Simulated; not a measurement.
## A series in volume per atom on Sn

All results are calculated. Periodic Kohn-Sham DFT of a crystal at fixed atoms; pressure and stress are positive in compression; the energy is the free energy less that of spherical unpolarised free atoms; site moments are those in the method's own spheres, positive along +z.

Cell of the first row (space group I4/mmm, No. 139):
```
cell vectors (Å)
  -1.5583     1.5583     2.8561
   1.5583    -1.5583     2.8561
   1.5583     1.5583    -2.8561
atoms (fractions of the cell vectors)
Sn  0.00000  0.00000  0.00000
```

Settings of every row: method all-electron LAPW; functional PBE; relativity scalar; k mesh 18x18x18; filling fermi-dirac; smearing width 0.03 eV; basis error target 1 meV/atom; nucleus gaussian.

Atom start moment: 0 on all atoms.

| row | volume per atom (Å³) | pressure (GPa) | energy less free atoms (eV/atom) |
| --- | --- | --- | --- |
| 1 | 27.741 | 1.084 | -3.7247 |
| 2 | 27.756 | 1.057 | -3.7247 |
| 3 | 28.332 | ? | ? |
| 4 | 28.627 | -0.413 | -3.7264 |
| 5 | 28.922 | -0.852 | -3.7252 |
| 6 | 29.512 | -1.643 | -3.7206 |
| 7 | 29.807 | -2.003 | -3.7172 |
| 8 | 30.102 | -2.344 | -3.7132 |
| 9 | 30.397 | -2.669 | -3.7086 |
| 10 | 30.693 | -2.979 | -3.7033 |
| 11 | 31.283 | -3.548 | -3.6913 |

Question: what pressure and energy less free atoms should row 3 give?

Worked fit of pressure. Take u = (V_r/V)^(2/3) − 1 with V_r = 29.66 Å³ an atom, which is twice the finite (Eulerian) strain; such expansions in the strain, on which the Birch-Murnaghan equation of state is built, carry the rest volume and the bulk modulus. The shown rows have u = 0.0456, 0.04522, 0.02391, 0.01694, 0.00334, -0.00329, -0.00981, -0.01623, -0.02257, -0.03489. Least squares give pressure = −1.8265 + 54.528 × u + 172.51 × u² + 696 × u³ GPa; a parabola predicts inner rows, each left out in turn, worse (root mean square 0.011 against 0.0021 GPa). The rows lie off it by -0.001, 0.001, 0.002, -0.002, -0.001, 0.001, 0.001, 0.000, -0.002, 0.001. The pressure vanishes at u = 0.0302, or V = 28.36 Å³ an atom, and there the bulk modulus at fixed shape and fractions is B = −V dP/dV = (2/3)(1 + u) dP/du = 45.9 GPa. Letting shape and atoms relax would as a rule lower it, by much in layered, chain or molecular crystals. The withheld row has u = 0.03101, so the fit gives −1.8265 + 54.528 × (0.03101) + 172.51 × (0.03101)² + 696 × (0.03101)³ = 0.051 GPa.

The calculation gave 0.057 GPa. The fit lies 0.006 GPa (11 % of the value, 0.13 % of the column's range) below it; its largest miss of a shown row is 0.002 GPa.

Worked fit of energy less free atoms. Take u = (V_r/V)^(2/3) − 1 with V_r = 29.66 Å³ an atom, which is twice the finite (Eulerian) strain; such expansions in the strain, on which the Birch-Murnaghan equation of state is built, carry the rest volume and the bulk modulus. The shown rows have u = 0.0456, 0.04522, 0.02391, 0.01694, 0.00334, -0.00329, -0.00981, -0.01623, -0.02257, -0.03489. Least squares give energy less free atoms = −3.71899 − 0.509 × u + 8.278 × u² + 3.5 × u³ eV/atom; a parabola predicts inner rows, each left out in turn, worse (root mean square 7.8e-05 against 4.7e-05 eV/atom). The rows lie off it by 0.0000, 0.0001, 0.0000, 0.0000, 0.0000, 0.0000, 0.0000, 0.0000, 0.0000, 0.0000. Its lowest point lies at u = 0.0302, or V = 28.37 Å³ an atom, and the curvature there gives the bulk modulus at fixed shape and fractions, B = (4/9)(1 + u)² E″(u)/V = 45.8 GPa. Letting shape and atoms relax would as a rule lower it, by much in layered, chain or molecular crystals. The withheld row has u = 0.03101, so the fit gives −3.71899 − 0.509 × (0.03101) + 8.278 × (0.03101)² + 3.5 × (0.03101)³ = -3.7267 eV/atom.

The calculation gave -3.7267 eV/atom. The fit meets it to the printed digit.

Run times: 11 timed runs behind this took 17 to 19 s of wall time each (median 18 s), on one thread of Intel Xeon 6975P-C (Granite Rapids). Launch command: `dft run input.yaml --threads 1 --pin off --max-ram 3072MiB --backend cpu --events-out ev --progress --plain --runs-dir out`. The hosts were shared with other jobs. The program was a development build.
